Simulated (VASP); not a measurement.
KSbO3:

```xyz
20
Lattice="0.0000 5.3144 5.3144 5.3144 0.0000 5.3144 5.3144 5.3144 0.0000" Properties=species:S:1:pos:R:3 pbc="T T T"
K     3.9858    6.6429    3.9858
K     3.9858    3.9858    6.6429
K     6.6429    3.9858    3.9858
K     6.6429    6.6429    6.6429
Sb    3.9858    1.3286    3.9858
Sb    3.9858    3.9858    1.3286
Sb    1.3286    3.9858    3.9858
Sb    1.3286    1.3286    1.3286
O     2.6572    2.6572    4.7380
O     5.3144    5.3144    2.0808
O     2.6572    0.5764    2.6572
O     4.7380    2.6572    2.6572
O     0.5764    2.6572    2.6572
O     2.6572    4.7380    2.6572
O     5.3144    2.0808    5.3144
O     5.3144    8.5479    5.3144
O     2.6572    2.6572    0.5764
O     2.0808    5.3144    5.3144
O     8.5479    5.3144    5.3144
O     5.3144    5.3144    8.5479
```

The cell comes from a database or a generator and needn't be the stable form of this composition.

Base run:

* Program: VASP 6.6.1
* Functional: PBE
* Potentials or basis: VASP PAW PBE potentials, release 64 (K_sv, Sb, O)
* Cutoff: 520 eV
* k mesh: 4 × 4 × 4
* Occupations: fermi-dirac, width 0.02 eV
* Spin: no spin polarisation

Its results: band gap on the k mesh 1.13 eV, indirect (least direct gap 1.40 eV); pressure 0.1 GPa; largest force 0.013 eV/Å.

Q: The run is repeated on the same cell with these changes: functional from PBE to r2SCAN; further incar settings from LREAL = Auto; ALGO = Fast; EDIFF = 1e-08; NBANDS = 80 to LREAL = Auto; ALGO = Normal; EDIFF = 1e-08; NBANDS = 80. What comes out?

A: Band gap on the k mesh 1.65 eV, indirect (least direct gap 1.92 eV); pressure -5.3 GPa; largest force 0.347 eV/Å.

Caveats: spin-orbit coupling is left out, which moves the levels of the heavy elements; the PAW data sets were made with another functional, which shifts forces and pressure a little (some runs).

A k mesh can miss the band edges.

Of two timed runs behind this (inputs of 20 atoms), the shorter took 16 min of wall time and the longer 33 min, on one MPI rank of AMD EPYC 7R13 (Zen 3). Launch command: `mpirun -np 1 vasp_std > vasp.out`. The hosts were shared with other jobs, which can slow a run.
